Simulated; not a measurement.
# CoSbS: energy against total moment

Aim: map the free energy of CoSbS against its total moment. A free run comes first, then runs with N↑ − N↓ held fixed. The cell (6 atoms) is CoSbS in the deposited crystal structure (space group Pmn2_1). Source: COD entry 9004093; the sample's temperature and pressure aren't taken into account.

Computed with an electronic-structure code (DFT PBE+U, PAW, plane waves, scalar-relativistic; U − J = 3.7 eV on Co d, unless a step's input says otherwise).

## (1) The starting structure

It takes space group Pmn2_1 (No. 31, orthorhombic). The conventional cell has a = 3.608 Å, b = 4.873 Å, c = 5.852 Å, α = 90.00°, β = 90.00°, γ = 90.00°. Co (site symmetry m) is surrounded by 3 S at 2.30 to 2.35 Å and 3 Sb at 2.48 to 2.50 Å. Sb (site symmetry m) has 3 Co at 2.48 to 2.50 Å and 1 S at 2.52 Å as nearest neighbours. Around S (site symmetry m) lie 3 Co at 2.30 to 2.35 Å and 1 Sb at 2.52 Å.

Structure file:

```
CELL_PARAMETERS angstrom
3.60800 0.00000 0.00000
0.00000 4.87300 0.00000
0.00000 0.00000 5.85200
ATOMIC_POSITIONS crystal
Co 0.00000 0.28060 0.00000
Co 0.50000 0.71940 0.50000
Sb 0.00000 0.04120 0.37400
Sb 0.50000 0.95880 0.87400
S 0.00000 0.45400 0.63370
S 0.50000 0.54600 0.13370
```

In tables a label like S6 counts atoms in the order of input.yaml; a structure file may count by element.

Each fixed run starts with its moment spread in parallel over the d and f atoms; the search for lower states is off.

Site moments are integrals over atomic spheres and don't add up to the total.

## (2) Parallel moments, free total moment

input.yaml

```yaml
crystal:
  lattice:
    - [3.608, 0.0, 0.0]
    - [0.0, 4.873, 0.0]
    - [0.0, 0.0, 5.852]
  atoms:
    - { symbol: Co, position: [0.0, 0.2806, 0.0], spin: 3.0 }
    - { symbol: Co, position: [0.5, 0.7194, 0.5], spin: 3.0 }
    - { symbol: Sb, position: [0.0, 0.0412, 0.374] }
    - { symbol: Sb, position: [0.5, 0.9588, 0.874] }
    - { symbol: S, position: [0.0, 0.454, 0.6337] }
    - { symbol: S, position: [0.5, 0.546, 0.1337] }
magnetization:
  spin_polarized: true
hamiltonian:
  xc: pbe
  pseudopotentials: { kind: paw }
  hubbard: { sites: [{ species: Co, l: d, u_eff: 3.7 }] }
basis:
  ecutwfc: 420
kpoints:
  mp_grid: { grid: [6, 5, 4] }
scf:
  occupations: { method: fermi_dirac, width: 0.03 }
  lower_state_search: "off"
output:
  forces: true
  stress: true
```

What it wrote (excerpt; [...] marks lines left out):

```text
Co: projections on atomic orbitals take those of the free atom [Ne] 3s2 3p6 3d7 4s2, of charge +0.00 (hamiltonian.pseudopotentials.projection_atoms); the dataset's partial waves leave at most 1.4e-6 of an orbital's norm unspanned inside its sphere
Sb: projections on atomic orbitals take those of the free atom [Kr] 4d10 5s2 5p3, of charge +0.00 (hamiltonian.pseudopotentials.projection_atoms); the dataset's partial waves leave at most 3.6e-6 of an orbital's norm unspanned inside its sphere
S: projections on atomic orbitals take those of the free atom [Ne] 3s2 3p4, of charge +0.00 (hamiltonian.pseudopotentials.projection_atoms); the dataset's partial waves leave at most 1.6e-7 of an orbital's norm unspanned inside its sphere
[...]
Pseudopotentials: kind: paw
Pseudopotential: Co, paw, valence charge 17, recommended cutoff 420 eV (normal), Co.paw
Pseudopotential: Sb, paw, valence charge 15, recommended cutoff 420 eV (normal), Sb.paw
Pseudopotential: S, paw, valence charge 6, recommended cutoff 420 eV (normal), S.paw
Functional definition: PBE
[...]
Crystal: 6 atoms, lattice volume = 102.889 Å³
Basis set: ecut = 420 eV, 1987 PW (Γ), exchange–correlation on 50×72×80 points (8 copies of the dense FFT grid, shifted against one another)
Bands: 50, of which v1, the nominal top of the filled ones, is band 38 counted from 1 (37 counted from 0)
Symmetry: 4 space group operations
Space group: Pmn21 (ITA 31), of the structure as read, at distance tolerance 4.7e-5 Å
[...]
WARN: the starting moments were not kept: the SCF closed with an absolute magnetisation of 2.6e-5 μB, where they sum to 6 μB in size (2 sites). That is at most 0.1 of that sum. Measured as dr2_m measures the in/out step, that magnetisation stands 2.7e-10 eV from none, at or under the [...]
the last iteration of the SCF fills more bands at one k-point than at another: 37 at σ=↑ k=6 and 40 at σ=↑ k=29; 37 at σ=↓ k=6 and 40 at σ=↓ k=29 (a band counts as filled where it holds over half of its capacity, the bands of one level by their mean; [...]
SCF converged after 23 iterations
Magnetization: -0.0000 μB (38.0000 up, 38.0000 down)
Absolute magnetization: 0.0000 μB (∫|ρ↑−ρ↓|, with the PAW one-centre terms)
Spin contamination: 0.0000 ħ² per cell (⟨S²⟩ above its minimum at these occupations)
Per-site moments (μB) at R_I (Å): [(1.6338433094692931e-6, 0.9504483347966188), (1.6338433097727685e-6, 0.950448334796619), (-3.561890928971544e-7, 1.0230604395906724), (-3.561890928103464e-7, 1.0230604395906722), (-1.3953656521696166e-6, 0.9504483347966188), (-1.3953656523619064e-6, [...]
Free energy (F): -25022.541911 eV
[...]
E sigma→0 (E₀):  -25022.541420 eV
Entropy (-TS):   -0.000982 eV (-0.164 meV/atom)
Fermi energy:    13.084284 eV
[...]
--- Forces (eV/Å), atoms counted from 1 ---
  atom   1  Co     0.00000000     0.13581053    -0.08321875
  atom   2  Co     0.00000000    -0.13581053    -0.08321875
  atom   3  Sb     0.00000000    -0.14863879     0.00060358
  atom   4  Sb    -0.00000000     0.14863879     0.00060358
  atom   5  S      0.00000000     0.11430443     0.08261710
  atom   6  S     -0.00000000    -0.11430443     0.08261710
[...]
--- Stress (GPa, compression-positive) ---
        2.078042      -0.000000      -0.000000
       -0.000000       1.055611      -0.000000
       -0.000000      -0.000000       1.285906
  P = ⅓ Tr σ = 1.4732 GPa (14.732 kbar)
Occupation matrices written to <dir>
```

Wall time 31 s (2 threads of an x86-64 CPU, shared host); peak memory 0.68 GiB.

Moments: Co1 0.00, Co2 0.00 μB; total 0.00 μB per cell.

## (3) Total moment fixed at 0 μB

Edit input.yaml of step 2 so:

```diff
@@ -6,4 +6,4 @@
   atoms:
-    - { symbol: Co, position: [0.0, 0.2806, 0.0], spin: 3.0 }
-    - { symbol: Co, position: [0.5, 0.7194, 0.5], spin: 3.0 }
+    - { symbol: Co, position: [0.0, 0.2806, 0.0] }
+    - { symbol: Co, position: [0.5, 0.7194, 0.5] }
     - { symbol: Sb, position: [0.0, 0.0412, 0.374] }
@@ -14,2 +14,4 @@
   spin_polarized: true
+  initial_magnetization: 0
+  spin_locking: { lock_magnetization: hard }
 hamiltonian:
@@ -25,2 +27,3 @@
   lower_state_search: "off"
+  max_iter: 150
 output:
```

What it wrote (excerpt; [...] marks lines left out):

```text
Warning: output.stress: scf.convergence.dr2_threshold = 1e-7 eV (the SCF's general default) is looser than the 6e-10 eV advised for a printed stress (1e-10 eV for each atom of the cell: 6). What an SCF threshold leaves in a stress goes as its square root, and in the free energy as the [...]
[... 15 lines as in an earlier run ...]
Bands: 46, of which v1, the nominal top of the filled ones, is band 38 counted from 1 (37 counted from 0)
[... 13 lines as in an earlier run ...]
SCF iter   1: F=—  HF=-25032.704544 eV  |F-HF|=—  |Δ(HF+E_count)|=         —  Δρ=1.49e-1 (↑1.49e-1 ↓1.49e-1)  dr2=8.93e1  dr2_m=0.00e0  M=0.000 μB ∫|m|=0.000 μB  β_m=0.30  ethr=3.10e-3  ⟨swp⟩=6.7  Hψ=6412  notcnv=0
[...]
[... 1 line as in an earlier run ...]
[...]
spin=Collinear: Resta preconditioning applied to the charge; magnetization (m = ρ↑ − ρ↓) channel mixes plain (no charge-response kernel on spin).
[...]
Magnetization: 0.0000 μB (38.0000 up, 38.0000 down)
Absolute magnetization: 0.0000 μB (∫|ρ↑−ρ↓|)
Spin contamination: 0.0000 ħ² per cell (⟨S²⟩ above its minimum at these occupations)
Per-site moments (μB) at R_I (Å): [(0.0, 0.9504483347966188), (0.0, 0.950448334796619), (0.0, 1.0230604395906724), (0.0, 1.0230604395906722), (0.0, 0.9504483347966188), (0.0, 0.950448334796619)]
Free energy (F): -25022.541911 eV
[...]
E sigma→0 (E₀):  -25022.541420 eV
Entropy (-TS):   -0.000982 eV (-0.164 meV/atom)
Fermi energy:    13.084247 (↑ 13.084247, ↓ 13.084247) eV
[...]
--- Forces (eV/Å), atoms counted from 1 ---
  atom   1  Co     0.00000000     0.13584688    -0.08322247
  atom   2  Co     0.00000000    -0.13584688    -0.08322247
  atom   3  Sb     0.00000000    -0.14863707     0.00060579
  atom   4  Sb    -0.00000000     0.14863707     0.00060579
  atom   5  S      0.00000000     0.11429778     0.08261895
  atom   6  S     -0.00000000    -0.11429778     0.08261895
[...]
--- Stress (GPa, compression-positive) ---
        2.078197      -0.000000      -0.000000
       -0.000000       1.055707      -0.000000
       -0.000000      -0.000000       1.285980
  P = ⅓ Tr σ = 1.4733 GPa (14.733 kbar)
Occupation matrices written to <dir>
```

It took 10 s on 2 threads of an x86-64 CPU, shared host; peak memory 0.65 GiB.

Moments: Co1 0.00, Co2 0.00 μB; total 0.00 μB per cell; the free energy is that of step 2 within 0.5 meV.

## (4) Total moment fixed at 4 μB

Edit input.yaml of step 3 so:

```diff
@@ -6,4 +6,4 @@
   atoms:
-    - { symbol: Co, position: [0.0, 0.2806, 0.0] }
-    - { symbol: Co, position: [0.5, 0.7194, 0.5] }
+    - { symbol: Co, position: [0.0, 0.2806, 0.0], spin: 2.0 }
+    - { symbol: Co, position: [0.5, 0.7194, 0.5], spin: 2.0 }
     - { symbol: Sb, position: [0.0, 0.0412, 0.374] }
@@ -14,3 +14,3 @@
   spin_polarized: true
-  initial_magnetization: 0
+  initial_magnetization: 4
   spin_locking: { lock_magnetization: hard }
```

What it wrote:

```text
[... 16 lines as in an earlier run ...]
Bands: 48, of which v1, the nominal top of the filled ones, is band 38 counted from 1 (37 counted from 0)
[... 12 lines as in an earlier run ...]
Starting moments: Σ|m| = 4 μB on 2 of 6 sites
[... 2 lines as in an earlier run ...]
SCF iter   1: F=—  HF=-25026.388038 eV  |F-HF|=—  |Δ(HF+E_count)|=         —  Δρ=1.89e-1 (↑6.69e-2 ↓1.89e-1)  dr2=6.24e1  dr2_m=3.71e0  M=4.000 μB ∫|m|=4.001 μB  β_m=0.30  ethr=3.10e-3  ⟨swp⟩=7.8  Hψ=14175  notcnv=0
preconditioner: auto → Kerker (q_TF=auto, 2.594 Å⁻¹)  [metal: Δε(μ)=0.032 eV  Ē_g=8.507 eV  σ=0.030 eV  W_gap=0.26  n_scr=34 (ndim 8)  ℏωp=23.2 eV  f_vac=0.000  D(μ)=3.08/eV (n_scr^D=20)]
[... 1 line as in an earlier run ...]
SCF iter   2: F=—  HF=-25021.805420 eV  |F-HF|=—  |Δ(HF+E_count)|=    4.58e0  Δρ=7.17e-2 (↑4.15e-2 ↓7.17e-2)  dr2=5.62e0  dr2_m=3.26e-1  M=4.000 μB ∫|m|=4.078 μB  β_m=0.27  ethr=3.10e-3  ⟨swp⟩=3.0  Hψ=8252  notcnv=0  defer=221
SCF iter   3: F=—  HF=-25020.968526 eV  |F-HF|=—  |Δ(HF+E_count)|=   8.37e-1  Δρ=2.67e-2 (↑1.51e-2 ↓2.67e-2)  dr2=2.02e0  dr2_m=1.07e-1  M=4.000 μB ∫|m|=4.035 μB  β_m=0.63  ethr=3.10e-3  ⟨swp⟩=2.1  Hψ=5622  notcnv=0  defer=206
SCF iter   4: F=—  HF=-25021.348971 eV  |F-HF|=—  |Δ(HF+E_count)|=   3.80e-1  Δρ=3.52e-2 (↑1.62e-2 ↓3.52e-2)  dr2=1.59e0  dr2_m=1.18e-1  M=4.000 μB ∫|m|=4.243 μB  β_m=0.80  ethr=2.65e-3  ⟨swp⟩=2.6  Hψ=5106  notcnv=0  defer=206
SCF iter   5: F=—  HF=-25021.571664 eV  |F-HF|=—  |Δ(HF+E_count)|=   2.23e-1  Δρ=2.49e-2 (↑6.62e-3 ↓2.49e-2)  dr2=7.31e-1  dr2_m=8.38e-2  M=4.000 μB ∫|m|=4.299 μB  β_m=0.83  ethr=2.09e-3  ⟨swp⟩=2.1  Hψ=4441  notcnv=0  defer=198
SCF iter   6: F=—  HF=-25021.544524 eV  |F-HF|=—  |Δ(HF+E_count)|=   2.71e-2  Δρ=6.75e-3 (↑4.10e-3 ↓6.75e-3)  dr2=1.33e-2  dr2_m=2.46e-2  M=4.000 μB ∫|m|=4.294 μB  β_m=0.91  ethr=9.62e-4  ⟨swp⟩=2.0  Hψ=4589  notcnv=0  defer=198
SCF iter   7: F=—  HF=-25021.600256 eV  |F-HF|=—  |Δ(HF+E_count)|=   5.57e-2  Δρ=5.67e-3 (↑8.26e-4 ↓5.67e-3)  dr2=2.91e-2  dr2_m=8.52e-3  M=4.000 μB ∫|m|=4.305 μB  β_m=0.86  ethr=1.76e-5  ⟨swp⟩=2.5  Hψ=7267  notcnv=0  defer=201
[... 11 lines left out ...]
SCF iter  19: F=—  HF=-25021.637238 eV  |F-HF|=—  |Δ(HF+E_count)|=   3.93e-5  Δρ=1.80e-4 (↑6.03e-6 ↓1.80e-4)  dr2=8.07e-6  dr2_m=7.63e-6  M=4.000 μB ∫|m|=4.287 μB  β_m=0.92  ethr=2.45e-8  ⟨swp⟩=2.2  Hψ=4473  notcnv=0  defer=203
SCF iter  20: F=—  HF=-25021.637270 eV  |F-HF|=—  |Δ(HF+E_count)|=   3.25e-5  Δρ=8.09e-5 (↑8.90e-6 ↓8.09e-5)  dr2=1.85e-6  dr2_m=1.50e-6  M=4.000 μB ∫|m|=4.288 μB  β_m=0.96  ethr=1.06e-8  ⟨swp⟩=2.1  Hψ=5255  notcnv=0  defer=203
SCF iter  21: F=—  HF=-25021.637277 eV  |F-HF|=—  |Δ(HF+E_count)|=   6.74e-6  Δρ=3.11e-5 (↑8.42e-6 ↓3.11e-5)  dr2=5.01e-7  dr2_m=1.98e-7  M=4.000 μB ∫|m|=4.287 μB  β_m=0.98  ethr=2.43e-9  ⟨swp⟩=2.1  Hψ=6024  notcnv=0  defer=203
SCF iter  22: F=-25021.637278 eV  HF=-25021.637278 eV  |F-HF|=1.78e-10  |Δ(HF+E_count)|=   9.27e-7  Δρ=1.56e-6 (↑6.70e-7 ↓1.56e-6)  dr2=2.75e-9  dr2_m=4.50e-10  M=4.000 μB ∫|m|=4.287 μB  ethr=1.32e-10  ⟨swp⟩=2.5  Hψ=12614  notcnv=0
the last iteration of the SCF fills more bands at one k-point than at another: 38 at σ=↑ k=11 and 42 at σ=↑ k=27; 36 at every k-point of σ=↓ (a band counts as filled where it holds over half of its capacity, the bands of one level by their mean; [...]
SCF 1 converged in 22 iterations: F = -25021.637278 eV  dr2 = 2.75e-9
SCF converged after 22 iterations
[... 1 line as in an earlier run ...]
Magnetization: 4.0000 μB (40.0000 up, 36.0000 down)
Absolute magnetization: 4.2840 μB (∫|ρ↑−ρ↓|, with the PAW one-centre terms)
Spin contamination: 0.1947 ħ² per cell (⟨S²⟩ above its minimum at these occupations)
Per-site moments (μB) at R_I (Å): [(1.814300093738636, 0.9504483347966188), (1.8143000937386378, 0.950448334796619), (0.0017128325969138335, 1.0230604395906724), (0.0017128325969134942, 1.0230604395906722), (0.08471167286746015, 0.9504483347966188), (0.0847116728674602, 0.950448334796619)]
Free energy (F): -25021.637278 eV
Harris-Foulkes:  -25021.637278 eV  (|F-HF|=1.78e-10)
Internal energy: -25021.635043 eV  (E = F + TS)
E sigma→0 (E₀):  -25021.636160 eV
Entropy (-TS):   -0.002235 eV (-0.372 meV/atom)
Fermi energy:    13.554589 (↑ 13.780520, ↓ 13.248135) eV
[... 17 lines left out: energy terms ...]
--- Forces (eV/Å), atoms counted from 1 ---
  atom   1  Co    -0.00000000     1.07563471     0.22376245
  atom   2  Co     0.00000000    -1.07563471     0.22376245
  atom   3  Sb    -0.00000000     0.87572158    -0.10128597
  atom   4  Sb     0.00000000    -0.87572158    -0.10128597
  atom   5  S      0.00000000    -0.29641068    -0.12247473
  atom   6  S      0.00000000     0.29641068    -0.12247473
  max |Σ_I F_I| component: 3.48e-6 eV/Å
--- Stress (GPa, compression-positive) ---
       13.132504      -0.000000      -0.000000
       -0.000000      15.438876      -0.000000
       -0.000000      -0.000000      17.492647
  P = ⅓ Tr σ = 15.3547 GPa (153.547 kbar)
Occupation matrices written to <dir>
```

Wall time 31 s (2 threads of an x86-64 CPU, shared host); peak memory 0.67 GiB.

Moments: Co1 1.81, Co2 1.81 μB; total 4.00 μB per cell; the free energy is 905 meV per cell above that of step 2.

## (5) Total moment fixed at 8 μB

Edit input.yaml of step 4 so:

```diff
@@ -6,4 +6,4 @@
   atoms:
-    - { symbol: Co, position: [0.0, 0.2806, 0.0], spin: 2.0 }
-    - { symbol: Co, position: [0.5, 0.7194, 0.5], spin: 2.0 }
+    - { symbol: Co, position: [0.0, 0.2806, 0.0], spin: 4.0 }
+    - { symbol: Co, position: [0.5, 0.7194, 0.5], spin: 4.0 }
     - { symbol: Sb, position: [0.0, 0.0412, 0.374] }
@@ -14,3 +14,3 @@
   spin_polarized: true
-  initial_magnetization: 4
+  initial_magnetization: 8
   spin_locking: { lock_magnetization: hard }
```

What it wrote:

```text
[... 16 lines as in an earlier run ...]
Bands: 51, of which v1, the nominal top of the filled ones, is band 38 counted from 1 (37 counted from 0)
[... 12 lines as in an earlier run ...]
Starting moments: Σ|m| = 8 μB on 2 of 6 sites
[... 2 lines as in an earlier run ...]
SCF iter   1: F=—  HF=-25014.811833 eV  |F-HF|=—  |Δ(HF+E_count)|=         —  Δρ=1.18e-1 (↑4.24e-2 ↓1.18e-1)  dr2=7.93e0  dr2_m=5.70e0  M=8.000 μB ∫|m|=8.000 μB  β_m=0.30  ethr=3.10e-3  ⟨swp⟩=8.1  Hψ=15574  notcnv=0
preconditioner: auto → Kerker (q_TF=auto, 2.594 Å⁻¹)  [metal: Δε(μ)=0.055 eV  Ē_g=9.022 eV  σ=0.030 eV  W_gap=0.41  n_scr=34 (ndim 8)  ℏωp=23.2 eV  f_vac=0.000  D(μ)=4.16/eV (n_scr^D=34)]
[... 1 line as in an earlier run ...]
SCF iter   2: F=—  HF=-25015.187794 eV  |F-HF|=—  |Δ(HF+E_count)|=   3.76e-1  Δρ=4.55e-2 (↑4.55e-2 ↓3.83e-2)  dr2=1.31e0  dr2_m=1.39e0  M=8.000 μB ∫|m|=8.000 μB  β_m=0.39  ethr=3.10e-3  ⟨swp⟩=2.5  Hψ=5901  notcnv=0  defer=329
SCF iter   3: F=—  HF=-25015.981258 eV  |F-HF|=—  |Δ(HF+E_count)|=   7.93e-1  Δρ=6.56e-2 (↑1.91e-2 ↓6.56e-2)  dr2=2.86e0  dr2_m=1.58e0  M=8.000 μB ∫|m|=8.000 μB  β_m=0.25  ethr=1.72e-3  ⟨swp⟩=2.0  Hψ=5045  notcnv=0  defer=329
SCF iter   4: F=—  HF=-25016.363832 eV  |F-HF|=—  |Δ(HF+E_count)|=   3.83e-1  Δρ=1.96e-2 (↑1.70e-2 ↓1.96e-2)  dr2=3.21e-1  dr2_m=1.86e-1  M=8.000 μB ∫|m|=8.000 μB  β_m=0.73  ethr=1.72e-3  ⟨swp⟩=2.5  Hψ=5437  notcnv=0  defer=328
SCF iter   5: F=—  HF=-25017.102827 eV  |F-HF|=—  |Δ(HF+E_count)|=   7.39e-1  Δρ=1.35e-2 (↑1.89e-3 ↓1.35e-2)  dr2=1.16e-1  dr2_m=3.92e-2  M=8.000 μB ∫|m|=8.000 μB  β_m=0.81  ethr=4.22e-4  ⟨swp⟩=2.8  Hψ=7225  notcnv=0  defer=325
SCF iter   6: F=—  HF=-25017.214286 eV  |F-HF|=—  |Δ(HF+E_count)|=   1.11e-1  Δρ=7.31e-3 (↑1.70e-3 ↓7.31e-3)  dr2=2.86e-2  dr2_m=1.08e-2  M=8.000 μB ∫|m|=8.000 μB  β_m=0.90  ethr=1.52e-4  ⟨swp⟩=2.0  Hψ=4501  notcnv=0  defer=326
SCF iter   7: F=—  HF=-25017.316652 eV  |F-HF|=—  |Δ(HF+E_count)|=   1.02e-1  Δρ=8.08e-3 (↑1.82e-3 ↓8.08e-3)  dr2=6.84e-2  dr2_m=9.80e-3  M=8.000 μB ∫|m|=8.000 μB  β_m=0.95  ethr=3.76e-5  ⟨swp⟩=2.4  Hψ=6807  notcnv=0  defer=326
[... 7 lines left out ...]
SCF iter  15: F=—  HF=-25017.338614 eV  |F-HF|=—  |Δ(HF+E_count)|=   3.56e-4  Δρ=9.92e-5 (↑3.92e-5 ↓9.92e-5)  dr2=7.49e-6  dr2_m=1.66e-6  M=8.000 μB ∫|m|=8.000 μB  β_m=0.94  ethr=1.64e-8  ⟨swp⟩=3.2  Hψ=7429  notcnv=0  defer=329
SCF iter  16: F=—  HF=-25017.338632 eV  |F-HF|=—  |Δ(HF+E_count)|=   1.76e-5  Δρ=8.17e-5 (↑1.42e-5 ↓8.17e-5)  dr2=6.34e-6  dr2_m=1.20e-6  M=8.000 μB ∫|m|=8.000 μB  β_m=0.97  ethr=9.85e-9  ⟨swp⟩=2.0  Hψ=6042  notcnv=0  defer=329
SCF iter  17: F=—  HF=-25017.338636 eV  |F-HF|=—  |Δ(HF+E_count)|=   4.06e-6  Δρ=1.16e-5 (↑3.70e-6 ↓1.16e-5)  dr2=1.57e-7  dr2_m=2.55e-8  M=8.000 μB ∫|m|=8.000 μB  β_m=0.99  ethr=8.34e-9  ⟨swp⟩=2.1  Hψ=6102  notcnv=0  defer=329
SCF iter  18: F=-25017.338636 eV  HF=-25017.338636 eV  |F-HF|=2.22e-9  |Δ(HF+E_count)|=   2.10e-7  Δρ=2.93e-6 (↑1.43e-6 ↓2.93e-6)  dr2=1.21e-8  dr2_m=2.31e-9  M=8.000 μB ∫|m|=8.000 μB  ethr=1.32e-10  ⟨swp⟩=4.0  Hψ=10781  notcnv=0
the last iteration of the SCF fills more bands at one k-point than at another: 40 at σ=↑ k=0 and 44 at σ=↑ k=27; 32 at σ=↓ k=8 and 36 at σ=↓ k=5 (a band counts as filled where it holds over half of its capacity, the bands of one level by their mean; [...]
SCF 1 converged in 18 iterations: F = -25017.338636 eV  dr2 = 1.21e-8
SCF converged after 18 iterations
[... 1 line as in an earlier run ...]
Magnetization: 8.0000 μB (42.0000 up, 34.0000 down)
Absolute magnetization: 8.0012 μB (∫|ρ↑−ρ↓|, with the PAW one-centre terms)
Spin contamination: 0.0217 ħ² per cell (⟨S²⟩ above its minimum at these occupations)
Per-site moments (μB) at R_I (Å): [(2.4261127205769406, 0.9504483347966188), (2.426112720576943, 0.950448334796619), (0.31038022801373283, 1.0230604395906724), (0.3103802280137329, 1.0230604395906722), (0.36315208319606784, 0.9504483347966188), (0.36315208319606823, 0.950448334796619)]
Free energy (F): -25017.338636 eV
Harris-Foulkes:  -25017.338636 eV  (|F-HF|=2.22e-9)
Internal energy: -25017.334505 eV  (E = F + TS)
E sigma→0 (E₀):  -25017.336570 eV
Entropy (-TS):   -0.004131 eV (-0.689 meV/atom)
Fermi energy:    13.585350 (↑ 15.084899, ↓ 12.085802) eV
[... 17 lines left out: energy terms ...]
--- Forces (eV/Å), atoms counted from 1 ---
  atom   1  Co    -0.00000000     2.12397360     0.20079345
  atom   2  Co     0.00000000    -2.12397360     0.20079345
  atom   3  Sb    -0.00000000     0.96368566     0.05208167
  atom   4  Sb     0.00000000    -0.96368566     0.05208167
  atom   5  S     -0.00000000     0.09177350    -0.25286615
  atom   6  S      0.00000000    -0.09177350    -0.25286615
  max |Σ_I F_I| component: 1.80e-5 eV/Å
--- Stress (GPa, compression-positive) ---
       21.866960      -0.000000      -0.000000
       -0.000000      30.732854      -0.000000
       -0.000000      -0.000000      30.202671
  P = ⅓ Tr σ = 27.6008 GPa (276.008 kbar)
Occupation matrices written to <dir>
```

Run time: 25 s. Hardware: 2 threads of an x86-64 CPU, shared host; peak memory 0.68 GiB.

Moments: Co1 2.43, Co2 2.43, Sb3 0.31, Sb4 0.31, S5 0.36, S6 0.36 μB; total 8.00 μB per cell; the free energy is 5203 meV per cell above that of step 2.

(Continued in part 2 of 2.)
